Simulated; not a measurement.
A (100) slab of NbAs$_{2}$ (C2/m (No. 12)), 12 planes, outer planes NbAs (top) and NbAs (bottom), with 18 atoms (Nb6As12) in a surface cell of A = 26.833 Å², as cut from the bulk:

```xyz
18
Lattice="3.4105 0.0000 0.0000 0.0000 7.8678 0.0000 0.0000 0.0000 25.7980" Properties=species:S:1:pos:R:3 pbc="T T T"
Nb    1.7053    4.7376    7.5000
As    1.7053    2.0487    7.6267
As    0.0000    6.8314    8.0099
As    0.0000    4.2722    9.5685
As    1.7053    1.1872    9.9517
Nb    1.7053    6.3661   10.0784
Nb    0.0000    2.4216   11.6098
As    0.0000    7.6005   11.7365
As    1.7053    4.5155   12.1197
As    1.7053    1.9563   13.6783
As    0.0000    6.7390   14.0615
Nb    0.0000    4.0501   14.1882
Nb    1.7053    0.1057   15.7196
As    1.7053    5.2846   15.8463
As    0.0000    2.1995   16.2295
As    0.0000    7.5081   17.7881
As    1.7053    4.4230   18.1713
Nb    1.7053    1.7342   18.2980
```

Computed with an electronic-structure code, DFT PBE, scalar-relativistic, plane waves, PAW. Plane waves to 420 eV, a k mesh through Γ of 10×5×1 on the computed 18-atom cell and Gaussian smearing (0.10 eV); no spin polarisation.

Against the same 18 atoms in the bulk, the slab as cut lies 6.425 eV higher and the relaxed slab 5.807 eV higher.

Q: Work out the surface energy before and after relaxation.

A: The slab has two faces, so γ = (E_slab − N·E_bulk)/(2A), the mean of both. As cut: 6.425/(2 × 26.833) = 0.1197 eV/Å², and 1 eV/Å² = 16.02 J/m², so γ = 1.92 J/m². Relaxed: 5.807/(2 × 26.833) = 0.1082 eV/Å² = 1.73 J/m². Relaxation recovers 10 % of the cost of cutting.

Q: What is the ideal work of this cut, per area?

A: Griffith's ideal work is 2γ: 3.84 J/m² if the new faces stay rigid, 3.47 J/m² if they relax. Other cuts parallel to this plane can cost less. One thickness was run, 12 planes, so γ can still shift with it.

Wall times, where recorded: PBE single point (2 runs, 6 to 18 atoms), 34 s to 3.6 min each; PBE relaxation (18 atoms), 19 min. They ran on 2 threads of Arm Neoverse V2. Launch command: `dft run input.yaml --threads 2 --pin off --max-ram 5120MiB --backend cpu --events-out ev --progress --plain --runs-dir out`. The times give a sense of scale, and aren't a controlled comparison. The hosts were shared, so the times are rough. The program was a development build.
